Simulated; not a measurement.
TiSe (P6_3/mmc), phonons: input and output

The sound run that this one varies used PBEsol, PAW on the program's default frozen-core files (fitted under PBE), scalar-relativistic.

Command:

```sh
dft run input.yaml --threads 1 --pin off --max-ram 3072MiB --backend cpu --events-out ev --progress --plain --runs-dir out
```

Input:

```yaml
crystal:
  lattice:
    - [3.32883741222, 0.0, 0.0]
    - [-1.66441870611, 2.88285776405, 0.0]
    - [0.0, 0.0, 6.67430229672]
  atoms:
    - { symbol: Ti, position: [0.0, 0.0, 0.0] }
    - { symbol: Ti, position: [0.0, 0.0, 0.5] }
    - { symbol: Se, position: [0.333333333333, 0.666666666667, 0.25] }
    - { symbol: Se, position: [0.666666666667, 0.333333333333, 0.75] }
kpoints:
  mp_grid: { grid: [10, 10, 6] }
scf:
  occupations: { method: fermi_dirac, width: 0.08 }
  max_iter: 80
hamiltonian:
  xc: pbesol
  pseudopotential: { kind: paw }
phonons:
  supercell: [1, 1, 1]
```

One thing in this input is wrong on purpose: a misspelt key.  Changed keys: hamiltonian.pseudopotentials, scf.max_iter.

Output:

```
Error: YAML parse error: error: line 18 column 3: unknown field `pseudopotential`, expected one of xc, dispersion, noncollinear_xc, pseudopotentials, hubbard, deformation_potential_offset, integrals
  --> <input>:18:3
   |
16 | hamiltonian:
17 |   xc: pbesol
18 |   pseudopotential: { kind: paw }
   |   ^ unknown field `pseudopotential`, expected one of xc, dispersion, noncollinear_xc, pseudopotentials, hubbard, deformation_potential_offset, integrals
19 | phonons:
20 |   supercell: [1, 1, 1]
   |
```

The input was rejected before any iteration.

Cost: 0.02 s on 1 thread of Arm Neoverse V2, with other jobs on the host, peak memory 0.021 GiB.
